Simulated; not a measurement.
# TiRu: structure and electronic structure

What cell, bands and charges does TiRu have, and do the methods agree? Methods of the runs shown: PAW and LAPW. Its runs: cell and atoms relaxed (PAW and LAPW); the reference run (LAPW and PAW).

Method: DFT LDA, with the methods named in each step.

## Step 1: Starting point

It takes space group Pm-3m (No. 221, cubic). Conventional cell: a = 3.067 Å, b = 3.067 Å, c = 3.067 Å, α = 90.00°, β = 90.00°, γ = 90.00°. Ti (site symmetry m-3m) is surrounded by 8 Ru at 2.66 Å. Around Ru (site symmetry m-3m) lie 8 Ti at 2.66 Å.

As a file:

```cif
data_structure
_symmetry_space_group_name_H-M 'Pm-3m'
_symmetry_Int_Tables_number 221
_cell_length_a 3.0670
_cell_length_b 3.0670
_cell_length_c 3.0670
_cell_angle_alpha 90.000
_cell_angle_beta 90.000
_cell_angle_gamma 90.000
_cell_volume 28.85
loop_
_atom_site_label
_atom_site_type_symbol
_atom_site_symmetry_multiplicity
_atom_site_Wyckoff_symbol
_atom_site_fract_x
_atom_site_fract_y
_atom_site_fract_z
_atom_site_occupancy
Ti1 Ti 1 b 0.50000 0.50000 0.50000 1
Ru1 Ru 1 a 0.00000 0.00000 0.00000 1
```

The file gives the conventional cell by its symmetry; the runs use the cell typed in the input.

Atoms are numbered in the order of the input: Ti1, Ru2.

## Step 2: Cell and atoms relaxed, PAW

The input, input.yaml:

```yaml
crystal:
  lattice:
    - [3.067, 0.0, 0.0]
    - [0.0, 3.067, 0.0]
    - [0.0, 0.0, 3.067]
  atoms:
    - { symbol: Ti, position: [0.5, 0.5, 0.5] }
    - { symbol: Ru, position: [0.0, 0.0, 0.0] }
kpoints:
  mp_grid: { grid: [13, 13, 13] }
scf:
  occupations: { method: fermi_dirac, width: 0.05 }
hamiltonian:
  xc: lda
  pseudopotentials: { kind: paw }
output:
  forces: true
  stress: true
  write_density: true
  write_potential: true
  elf: true
  volumetric_format: npy
relax:
  f_tol: 0.005
  max_steps: 50
  cell: {}
```

On the command line:

```bash
$ dft run input.yaml --threads 1 --pin off --max-ram 2048MiB --backend cpu --events-out ev --progress --plain --runs-dir out
```

Further steps of the session: The relaxed cell, LAPW; The relaxed cell, PAW; Cell and atoms relaxed, LAPW.

Before running it: what results should come out? Wanted: volume, relaxed; gap (for each run or level that gives them).

**Answer**, as computed:

| quantity | value |
| --- | --- |
| volume, relaxed (PAW) | 13.784 Å³/atom, Pm-3m |
| volume, relaxed (LAPW) | 13.784 Å³/atom, Pm-3m |
| gap (LAPW) | none |

Relaxing changes the volume by -4.4 %, to 13.78 Å³/atom; LAPW takes no step, as its stress at PAW's cell is inside the tolerance. There is no gap at this level; the crystal is a metal here. In pressure, PAW differs from LAPW by -0.06 GPa.

Cost: 4 timed runs behind this (inputs of 2 atoms) took 3.2 to 26 s of wall time each, on one thread of Intel Xeon Platinum 8488C (Sapphire Rapids). The hosts were shared, and the program was a development build.
